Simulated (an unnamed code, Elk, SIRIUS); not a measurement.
**Fitting the LDA energy curve of LaP**

The structure is cubic, space group Fm-3m (No. 225). Conventional cell: a = 6.025 Å, b = 6.025 Å, c = 6.025 Å, α = 90.00°, β = 90.00°, γ = 90.00°. La (site symmetry m-3m) is surrounded by 6 P at 3.01 Å. Around P (site symmetry m-3m) lie 6 La at 3.01 Å.

The cell was scaled at fixed shape and fractions and run with the unnamed code, all-electron LAPW, scalar-relativistic; LDA, k mesh 8 × 8 × 8 on the cell of 2 atoms, fermi-dirac occupations of 0.05 eV, no spin polarisation, no spin-orbit coupling. Energies are those that the program minimises, any entropy of the smearing included. For a metal such a mesh isn't converged to the digits shown.

```csv
V (Å³/atom),energy over the lowest row (meV/atom)
25.6986,2.34
26.2454,0.00
26.7921,3.36
27.3389,11.85
27.8857,25.00
28.4325,?
28.9792,63.51
```

Question: Fit the third-order Birch-Murnaghan form, give V0, B0 and B′, and predict the energy left open.

Answer: With y = (V0/V)^(2/3), E = E0 + (9 V0 B0/16) [(y - 1)³ B′ + (y - 1)² (6 - 4y)]. Least squares through the rows shown give V0 = 26.1875 Å³/atom, E0 = -0.03 meV, B0 = 80.63 GPa (1 eV/Å³ = 160.218 GPa) and B′ = 3.85, with a largest miss of 0.01 meV. At V = 28.4325 the form with these constants gives 42.35 meV; the run gave 42.35 meV an atom. Other set-ups at this level, from all their volumes (Å³/atom, GPa): Elk, all-electron APW+lo, large basis: V0 26.192, B0 80.58; SIRIUS, all-electron FP-LAPW (ZORA valence), apw+lo rich: V0 26.349, B0 77.92.

Wall-clock times with 2 atoms in the input: LDA equation of state in the unnamed code, 18 s on 2 threads of AMD EPYC 7R43 (Zen 3). The hosts were shared with other jobs. The unnamed code was a development build.
